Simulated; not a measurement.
## Si: S on a Si site

All numbers below come from an electronic-structure code, DFT r2SCAN, scalar-relativistic, plane waves, PAW. Settings: 500 eV cutoff, 2×2×2 k-mesh, shifted by half a step, Gaussian smearing of 0.01 eV, collinear spin in charge +1 alone.

Host crystal, relaxed:

```xyz
2
Lattice="0.0000 2.7219 2.7219 2.7219 0.0000 2.7219 2.7219 2.7219 0.0000" Properties=species:S:1:pos:R:3 pbc="T T T"
Si    4.0828    4.0828    4.0828
Si    2.7219    2.7219    2.7219
```

Supercell of 32 atoms, rows in host cell vectors: 1 -3 1; 1 1 -3; 1 1 1. Atoms relax at the host's cell from a start displaced at random by 0.06 Å near the defect, so other minima may exist. The cell is small, so energies carry finite-size errors of tenths of an eV. The host's Kohn–Sham gap is 0.77 eV. Atoms are taken from and returned to the elements' standard states. Charged cells are corrected for image charges with the computed static dielectric tensor (mean 11.7) and aligned with the host's potential at far atoms (alignment terms reach 0.08 eV; the program doubts the alignment in some charges, where it is up to 0.08 eV). No band-filling term is added, and the Fermi level counts from the host's valence band top.

With moments and this functional the run may sit in a state above the lowest one.

Defect: S on a Si site set at (0.750, 0.750, 0.750) of the host cell. Before relaxation its nearest neighbours are 4 Si at 2.36 Å.

```tsv
charge	E_f at the valence band top (eV)	over the neutral state (eV)	moment (μB)	largest move (Å)	atoms near the site
+2	0.71	-0.48	0.00	0.06	4 Si at 2.42 Å
+1	0.79	-0.40	1.00	0.08	3 Si at 2.43 Å, 1 Si at 2.44 Å
0	1.19	0.00	0.00	0.09	1 Si at 2.44 Å, 3 Si at 2.45 Å
```

Among the charges computed the stable one is +2 at the valence band top, changing to +1 at 0.08 eV, changing to 0 at 0.40 eV. Without the alignment that the program doubts, the level (+2/+1) would lie at -0.03 eV, outside the gap, so these runs don't decide whether the defect changes charge there.

Cost: 4 runs of about 65 core-minutes in all, on AMD EPYC (Zen 3) (shared hosts).